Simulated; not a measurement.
# 17O NMR of the central transition in Be4Si2H2O9

Cell: a computed structure from the Materials Project (it need not be an observed phase).

```cif
data_Be4Si2H2O9
_symmetry_space_group_name_H-M 'Cmc2_1'
_symmetry_Int_Tables_number 36
_cell_length_a 8.7809
_cell_length_b 15.4008
_cell_length_c 4.6117
_cell_angle_alpha 90.000
_cell_angle_beta 90.000
_cell_angle_gamma 90.000
loop_
_atom_site_label
_atom_site_type_symbol
_atom_site_symmetry_multiplicity
_atom_site_Wyckoff_symbol
_atom_site_fract_x
_atom_site_fract_y
_atom_site_fract_z
Be1 Be 8 b 0.1727 0.9476 0.0058
Be5 Be 8 b 0.3258 0.7801 0.0015
Si Si 8 b 0.6757 0.1144 0.0027
H13 H 4 a 0.5000 0.6359 0.3160
H15 H 4 a 0.5000 0.6981 0.8033
O17 O 8 b 0.7117 0.1245 0.3503
O21 O 8 b 0.7897 0.0423 0.8542
O25 O 8 b 0.7093 0.2090 0.8493
O29 O 4 a 0.5000 0.9143 0.4434
O31 O 4 a 0.5000 0.5877 0.4533
O33 O 4 a 0.5000 0.7455 0.9441
```

One atom of each set is listed; the run and its k-mesh use a cell of 34 atoms with edges of 8.86, 8.86, 4.61 Å.

Computed with an electronic-structure code: DFT, PBE, plane waves and PAW, scalar-relativistic, 420 eV cutoff, Γ-centred 3×3×5 k-points, Fermi–Dirac smearing 0.02 eV.

17O has I = 5/2 and Q = -25.58 mb (Pyykkö 2018); at 35.2 T its Larmor frequency is ν₀ = 203.3 MHz. Only the quadrupole interaction is simulated: positions count from each site's isotropic chemical shift, and J coupling is left out, as are shift anisotropy and dipolar coupling, which fast spinning averages.

(1) Simulate the second-order pattern (fast magic-angle spinning, Gaussian broadening 0.2 kHz) of site O31 (1 H at 0.98 Å, 2 Be at 1.63 Å).

## Answers

(1) The calculation gives C_Q = -7.39 MHz and η = 0.61, so ν_Q = 1.11 MHz and the centre of gravity lies at -8.91 ppm (-1.81 kHz).

offset (kHz), height and a bar:
```
   -4.474          0 
   -4.273          4 #
   -4.072          9 ###
   -3.871          9 ###
   -3.670         12 ####
   -3.470         24 #######
   -3.269         28 ########
   -3.068         30 #########
   -2.867         34 ##########
   -2.666         39 ############
   -2.465         58 #################
   -2.264        100 ##############################
   -2.064         83 #########################
   -1.863         76 #######################
   -1.662         84 #########################
   -1.461         92 ############################
   -1.260         70 #####################
   -1.059         58 #################
   -0.859         51 ###############
   -0.658         46 ##############
   -0.457         42 #############
   -0.256         37 ###########
   -0.055         14 ####
    0.146          0
```

At O31 V_zz points along its shortest bond, to H (within 2°).

Cost: the run behind this (34 atoms in its input) took 92 s on one thread of Arm Neoverse V1. The command was `dft run input.yaml --threads 1 --pin off --max-ram 2560MiB --backend cpu --events-out ev --progress --plain --runs-dir out`. The host was shared, and the program was a development build.
